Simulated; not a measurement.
# Vacancy hop by nudged elastic band: LuAu

The command:

```bash
dft run input.yaml --threads 4 --pin off --max-ram 8192MiB --backend cpu --events-out ev --progress --plain --runs-dir out
```

input.yaml:

```yaml
crystal:
  lattice:
    - [6.926494, 0.0, 0.0]
    - [0.0, 6.926494, 0.0]
    - [0.0, 0.0, 6.926494]
  atoms:
    - { symbol: Au, position: [-0.00085926, 0.00198693, -0.00377091] }
    - { symbol: Lu, position: [0.24982044, 0.25259263, 0.25142865] }
    - { symbol: Au, position: [-0.00168869, 0.00015929, 0.49488349] }
    - { symbol: Lu, position: [0.25549848, 0.24370406, 0.75381307] }
    - { symbol: Au, position: [-0.00297652, 0.50219184, 0.00563618] }
    - { symbol: Lu, position: [0.24537355, 0.74850012, 0.25229879] }
    - { symbol: Au, position: [0.00063329, 0.49965496, 0.49417047] }
    - { symbol: Lu, position: [0.25400614, 0.7485185, 0.74772483] }
    - { symbol: Au, position: [0.50352715, -0.00018884, -0.00371301] }
    - { symbol: Lu, position: [0.75047051, 0.24952752, 0.252527] }
    - { symbol: Au, position: [0.5002266, 0.00403259, 0.50107606] }
    - { symbol: Lu, position: [0.75027675, 0.24652175, 0.74976029] }
    - { symbol: Au, position: [0.49875535, 0.502263, 0.00023481] }
    - { symbol: Au, position: [0.50090371, 0.49875418, 0.4994842] }
    - { symbol: Lu, position: [0.75241898, 0.74600068, 0.75074902] }
kpoints:
  mp_grid: { grid: [2, 2, 2] }
magnetization:
  spin_polarized: false
scf:
  occupations: { method: fermi_dirac, width: 0.1 }
hamiltonian:
  pseudopotentials: { kind: paw }
  xc: lda
basis:
  ecutwfc: 420
neb:
  images: 3
  relax_end_points: true
  climbing: true
  f_tol: 0.05
  max_iterations: 40
  order_check: false
  final_atoms:
    - { symbol: Au, position: [-0.00085926, 0.00198693, -0.00377091] }
    - { symbol: Lu, position: [0.24982044, 0.25259263, 0.25142865] }
    - { symbol: Au, position: [-0.00168869, 0.00015929, 0.49488349] }
    - { symbol: Lu, position: [0.25549848, 0.24370406, 0.75381307] }
    - { symbol: Au, position: [-0.00297652, 0.50219184, 0.00563618] }
    - { symbol: Lu, position: [0.24537355, 0.74850012, 0.25229879] }
    - { symbol: Au, position: [0.00063329, 0.49965496, 0.49417047] }
    - { symbol: Lu, position: [0.25400614, 0.7485185, 0.74772483] }
    - { symbol: Au, position: [0.50352715, -0.00018884, -0.00371301] }
    - { symbol: Lu, position: [0.75144246, -0.24601686, 0.24842517] }
    - { symbol: Au, position: [0.5002266, 0.00403259, 0.50107606] }
    - { symbol: Lu, position: [0.75027675, 0.24652175, 0.74976029] }
    - { symbol: Au, position: [0.49875535, 0.502263, 0.00023481] }
    - { symbol: Au, position: [0.50090371, 0.49875418, 0.4994842] }
    - { symbol: Lu, position: [0.75241898, 0.74600068, 0.75074902] }
```

Origin of the cell: a database entry, scaled a little.

The cell is 2×2×2 cells of LuAu with one Lu taken out; atom 10 (Lu) hops into the empty site, 3.43 Å away before the end points are relaxed. All atoms were shaken by about 0.02 Å first.

Output (shortened):

```
Warning: neb: disabling space-group detection — the band's intermediate images generally break the endpoint symmetry, so no spatial operation reduces the k-mesh or symmetrises the density, ex […]
Pseudopotentials: kind: paw
Pseudopotential: Au, paw, valence charge 19, recommended cutoff 420 eV (normal), Au.paw
Pseudopotential: Lu, paw, valence charge 25, recommended cutoff 420 eV (normal), Lu.paw
Functional definition: SPW92
  exchange = slater_x
  correlation = pw_c
parallel-image band execution: 3 concurrent image workers
NEB image 0
Crystal: 15 atoms, lattice volume = 332.308 Å³
Basis set: ecut = 420 eV, 6451 PW (Γ)
Bands: 197, of which v1, the nominal top of the filled ones, is band 164 counted from 1 (163 counted from 0)
Symmetry: 1 space group operations
k-points: 8
[… 6 lines left out …]
Initial density: superposition of atomic densities (neutral atoms: chi_scale 0, normalization atom), corrected by the library's trained network
Functional: x = slater, c = lda
SCF iter   1: F=—  HF=-204382.710530 eV  Δρ=8.57e-3  dr2=4.58e-1  defer=7
SCF iter   2: F=—  HF=-204382.670151 eV  Δρ=8.26e-3  dr2=2.48e-1  defer=73
SCF iter   3: F=—  HF=-204382.605491 eV  Δρ=1.56e-3  dr2=1.22e-2  defer=73
[… 3 lines left out …]
SCF iter   7: F=—  HF=-204382.602036 eV  Δρ=2.46e-5  dr2=1.90e-6  defer=60
SCF iter   8: F=—  HF=-204382.602035 eV  Δρ=1.14e-5  dr2=2.88e-7  defer=60
SCF iter   9: F=-204382.602035 eV  HF=-204382.602035 eV  Δρ=4.18e-6  dr2=7.70e-8
NEB iter   1: max|band force component| = 1.738e0 eV/Å  barrier→ = 2.0683 eV  barrier← = 2.0683 eV  Δτ_max = 0.2000 Å  (53 SCF iters)
NEB iter   2: max|band force component| = 8.804e-1 eV/Å  barrier→ = 0.9038 eV  barrier← = 0.9038 eV  Δτ_max = 0.0819 Å  (37 SCF iters)
NEB iter   3: max|band force component| = 2.007e-1 eV/Å  barrier→ = 0.6444 eV  barrier← = 0.6444 eV  CI = image 2  Δτ_max = 0.0452 Å  (31 SCF iters)
NEB iter   4: max|band force component| = 1.151e-1 eV/Å  barrier→ = 0.6180 eV  barrier← = 0.6180 eV  CI = image 2  Δτ_max = 0.0429 Å  (29 SCF iters)
NEB iter   5: max|band force component| = 2.652e-2 eV/Å  barrier→ = 0.6085 eV  barrier← = 0.6085 eV  CI = image 2  Δτ_max = 0.0000 Å  (28 SCF iters)
--- NEB band (5 images, 5 band iterations, 178 SCF iterations, 61 more in tests of the images' electronic states and relaxations of end points) ---
  forward barrier  = 0.608500 eV
  backward barrier = 0.608501 eV
  lagrangian_above_aufbau_ev (what the smearing adds, to first order; not taken off the barriers): saddle image -0.141849 eV, end points -0.177729 and -0.177631 eV
  climbing image's point = of an order that was not read
  energies are F+E_penalty+E_count in eV, relative to image 0
  image     s (Å)  Δ vs image 0  max|band force component| (eV/Å)
      0    0.0000      0.000000                                 —
      1    0.9598      0.297308                          2.630e-2
  *   2    1.9196      0.608500                          1.889e-2
      3    2.8790      0.297713                          2.652e-2
      4    3.8384     -0.000001                                 —
```

The converged band:

| image | path over all atoms (Å) | ΔF (eV) | Lu x | y | z (Å) |
| --- | --- | --- | --- | --- | --- |
| 0 | 0.00 | 0.000 | 5.20 | 1.73 | 1.73 |
| 1 | 0.96 | 0.297 | 5.20 | 0.97 | 1.73 |
| 2 | 1.92 | 0.609 | 5.20 | 0.00 | 1.73 |
| 3 | 2.88 | 0.298 | 5.20 | -0.97 | 1.73 |
| 4 | 3.84 | 0.000 | 5.20 | -1.73 | 1.73 |

Relaxed start, forces in eV/Å:

```xyz
15
Lattice="6.926 0.000 0.000 0.000 6.926 0.000 0.000 0.000 6.926" Properties=species:S:1:pos:R:3:forces:R:3 pbc="T T T" image=0
Au    0.052    0.045   -0.050   -0.001    0.000    0.000
Lu    1.735    1.729    1.730    0.000    0.000    0.000
Au    0.052    0.045    3.510   -0.001    0.000   -0.001
Lu    1.734    1.730    5.193    0.000    0.000    0.000
Au    0.051    3.413   -0.049    0.000    0.000    0.000
Lu    1.736    5.192    1.730   -0.001    0.000    0.000
Au    0.051    3.413    3.509    0.000    0.000    0.000
Lu    1.734    5.192    5.193    0.000    0.000    0.000
Au    3.417    0.046   -0.052    0.001   -0.001    0.001
Lu    5.198    1.727    1.730    0.000    0.001    0.000
Au    3.417    0.047    3.511    0.001   -0.001   -0.001
Lu    5.198    1.729    5.193    0.000    0.000    0.000
Au    3.418    3.412   -0.050    0.000    0.001    0.000
Au    3.418    3.411    3.510    0.001    0.001   -0.001
Lu    5.198    5.192    5.193    0.000    0.000    0.000
```

Highest image (2), forces in eV/Å:

```xyz
15
Lattice="6.926 0.000 0.000 0.000 6.926 0.000 0.000 0.000 6.926" Properties=species:S:1:pos:R:3:forces:R:3 pbc="T T T" image=2
Au    0.244   -0.002   -0.243   -0.009    0.000    0.009
Lu    1.735    1.736    1.729    0.000    0.010    0.000
Au    0.244   -0.002    3.701   -0.009    0.000   -0.009
Lu    1.735    1.939    5.192    0.000   -0.019    0.000
Au   -0.078    3.462    0.078   -0.015    0.000    0.015
Lu    1.735    5.188    1.729    0.000   -0.010    0.000
Au   -0.078    3.462    3.380   -0.015    0.000   -0.015
Lu    1.735    4.984    5.192    0.000    0.019    0.000
Au    3.226   -0.002   -0.243    0.009    0.000    0.009
Lu    5.198   -0.002    1.729    0.000    0.000    0.000
Au    3.226   -0.002    3.701    0.009    0.000   -0.009
Lu    5.198    1.736    5.192    0.000    0.010    0.000
Au    3.547    3.462    0.078    0.015    0.000    0.015
Au    3.547    3.462    3.380    0.015    0.000   -0.015
Lu    5.198    5.188    5.192    0.000   -0.010    0.000
```

Relaxed end, forces in eV/Å:

```xyz
15
Lattice="6.926 0.000 0.000 0.000 6.926 0.000 0.000 0.000 6.926" Properties=species:S:1:pos:R:3:forces:R:3 pbc="T T T" image=4
Au    0.053   -0.049   -0.052   -0.001    0.000    0.000
Lu    1.736    1.731    1.728   -0.001    0.000    0.000
Au    0.052   -0.049    3.508   -0.001    0.000   -0.001
Lu    1.735    1.731    5.191    0.000    0.000    0.000
Au    0.051    3.510   -0.051    0.000    0.000    0.000
Lu    1.735    5.194    1.728    0.000    0.000    0.000
Au    0.051    3.510    3.507    0.000    0.000    0.000
Lu    1.734    5.193    5.191    0.000    0.000    0.000
Au    3.417   -0.050   -0.053    0.001    0.001    0.001
Lu    5.198   -1.730    1.728    0.000   -0.001    0.000
Au    3.417   -0.050    3.509    0.001    0.001   -0.001
Lu    5.198    1.731    5.191    0.000    0.000    0.000
Au    3.419    3.511   -0.052    0.000    0.000    0.000
Au    3.419    3.511    3.508    0.000    0.000    0.000
Lu    5.198    5.194    5.191    0.000    0.000    0.000
```

Barrier of this path: 0.61 eV forwards, 0.61 eV backwards, after 5 band iterations.

Caveats: no moments, though an odd count or open d shells may carry them; no spin-orbit coupling, though heavy elements are present; the k mesh is coarse if the cell is a metal; a small cell with a neutral vacancy and no spin, whose shape can make like sites unlike; the cell is held at a rescaled volume, and strain moves barriers; the hop was drawn among near neighbours and need not be the easiest path; few images and a loose tolerance, and neither the top nor the ends were tested for their order.

It ran for 9.9 min on 4 threads of Arm Neoverse N1, on a shared host, peak memory 2.3 GiB, from the program's own first density.
